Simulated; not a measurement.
Write the native input for the program that does the following.

| Property | Result |
| --- | --- |
| Task | single point |
| Functional | PBE |
| Potentials or basis | built-in PAW |
| Cutoff | 420 eV (not typed: the program's choice for these potentials) |
| k mesh | 8 × 8 × 8 |
| Occupations | fermi-dirac, width 0.05 eV |
| Spin | no spin polarisation |

The system is AlAs.

```xyz
2
Lattice="0.0000 2.8304 2.8304 2.8304 0.0000 2.8304 2.8304 2.8304 0.0000" Properties=species:S:1:pos:R:3 pbc="T T T"
As    4.2456    4.2456    4.2456
Al    0.0000    0.0000    0.0000
```

One way to write it, as run:

input.yaml

```yaml
crystal:
  lattice:
    - [0.0, 2.8304, 2.8304]
    - [2.8304, 0.0, 2.8304]
    - [2.8304, 2.8304, 0.0]
  atoms:
    - { symbol: As, position: [0.75, 0.75, 0.75] }
    - { symbol: Al, position: [0.0, 0.0, 0.0] }
hamiltonian:
  xc: pbe
  pseudopotentials: { kind: paw }
kpoints:
  mp_grid: { grid: [8, 8, 8] }
scf:
  occupations: { method: fermi_dirac, width: 0.05 }
output:
  forces: true
  stress: true
  eigenvalues: true
  write_density: true
  write_potential: true
  elf: true
  volumetric_format: npy
```

Potentials or basis: built-in PAW.

Command:

```sh
$ dft run input.yaml --threads 1 --pin off --max-ram 2560MiB --backend cpu --events-out ev --progress --plain --runs-dir out
```

Results of the run:

- Pressure: 2.6 GPa
- Band gap on the k mesh: 1.44 eV, indirect (least direct gap 2.05 eV)

Run time: 2.3 s on 1 thread of Arm Neoverse V1, with other jobs on the host, peak memory 0.29 GiB.
